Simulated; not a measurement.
**ZrCu, one cell by several methods**

```xyz
2
Lattice="3.2527 0.0000 0.0000 0.0000 3.2527 0.0000 0.0000 0.0000 3.2527" Properties=species:S:1:pos:R:3 pbc="T T T"
Zr    1.6263    1.6263    1.6263
Cu    0.0000    0.0000    0.0000
```

Atoms are numbered in the order listed.

The cell is the one relaxed in the Materials Project (mp-2210), not relaxed further here; entries there can be hypothetical.

Spin polarisation is left out, and whether a magnetic state lies lower isn't shown here.

Levels of theory: DFT, LDA, PAW with the program's default frozen-core files, scalar-relativistic; DFT, LDA, all-electron PAW with datasets made for the crystal, scalar-relativistic; DFT, LDA, all-electron LAPW, scalar-relativistic.

For PAW: a Γ-centred 13×13×13 k mesh, Fermi–Dirac smearing of 0.08 eV, cutoff 420 eV, no spin polarisation; the PAW files were made with PBE, and the program remakes their frozen cores for this functional. The crystal-made all-electron datasets (AE datasets) take a cutoff of 240 eV at this cell. LAPW targets a basis error of 0.5 meV/atom. The runs share mesh, smearing and spin set-up. Plane-wave (PAW) pressures include the program's estimate of the Pulay term.

Stress and pressure are positive in compression.

Levels count from the Fermi level.

| quantity | PAW | AE datasets | LAPW |
| --- | --- | --- | --- |
| pressure (GPa) | -6.93 | -6.93 | -6.93 |
| highest filled level at R (eV) | -2.417 | -2.417 | -2.417 |
| lowest empty level at R (eV) | 2.465 | 2.464 | 2.464 |
| highest filled level at Γ (eV) | -0.095 | -0.095 | -0.095 |
| lowest empty level at Γ (eV) | 3.966 | 3.968 | 3.968 |
| highest filled level at M (eV) | -2.122 | -2.122 | -2.122 |
| lowest empty level at M (eV) | 0.479 | 0.479 | 0.479 |

PAW's pressure differs from the LAPW value by about 0.01 GPa or less.

Run times: 3 timed runs behind this (inputs of 2 atoms) took 13 to 39 s of wall time each, on one thread (processor not recorded). The program was a development build.
